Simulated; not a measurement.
Here is a calculation.

input.yaml

```yaml
crystal:
  lattice:
    - [0.0, 2.6045, 2.6045]
    - [2.6045, 0.0, 2.6045]
    - [2.6045, 2.6045, 0.0]
  atoms:
    - { symbol: Mn, position: [0.0, 0.0, 0.0], spin: 4.0 }
    - { symbol: S, position: [0.5, 0.5, 0.5] }
hamiltonian:
  xc: lda
  pseudopotentials: { kind: paw }
magnetization:
  spin_polarized: true
kpoints:
  mp_grid: { grid: [9, 9, 9] }
scf:
  occupations: { method: fermi_dirac, width: 0.05 }
output:
  forces: true
  stress: true
  eigenvalues: true
relax:
  f_tol: 0.01
  max_steps: 40
  cell: { stress_tol: 0.05 }
```

Potentials or basis: built-in PAW.

Run with:

```bash
$ dft run input.yaml --threads 2 --pin off --max-ram 5632MiB --backend cpu --events-out ev --progress --plain --runs-dir out
```

Task: What does it give for the relaxed volume?

Result: 13.87 Å³/atom.

Task: What does it give for the site moments?

Result: Mn +3.23; S +0.09 μB.

Task: Predict the space group after relaxing (to 0.05 Å).

Result: Fm-3m (No. 225).

Task: Estimate the band gap on the k mesh.

Result: None (metal or under the smearing width).

Step by step:
```tsv
step	energy change (eV)	largest force (eV/Å)	volume (Å³)
1	0.0000	0.0000	35.33
2	-0.2739	0.0000	30.97
3	-0.3374	0.0000	26.48
4	-0.3538	0.0000	27.94
5	-0.3542	0.0000	27.78
6	-0.3542	0.0000	27.73
7	-0.3531	0.0000	27.73
```

Caveat: the volume moved by over 15 %; the plane-wave basis is chosen anew once the cell has moved, so the energies of steps on either side of that aren't comparable; a cell with one magnetic atom can't hold antiferromagnetic order, which such compounds often take; semilocal functionals often make such compounds metallic where correlation or magnetic order opens a gap, which also shifts bond lengths; the PAW data sets come from PBE, with cores solved anew for the run's functional, which leaves a small shift of forces and pressure. LDA usually gives volumes a few per cent too small.

Run time: the LDA cell relaxation behind this (2 atoms in its input) took 10 s of wall time on 2 threads of Arm Neoverse V2, with a peak memory of 0.31 GiB. The host was shared, and the program was a development build.
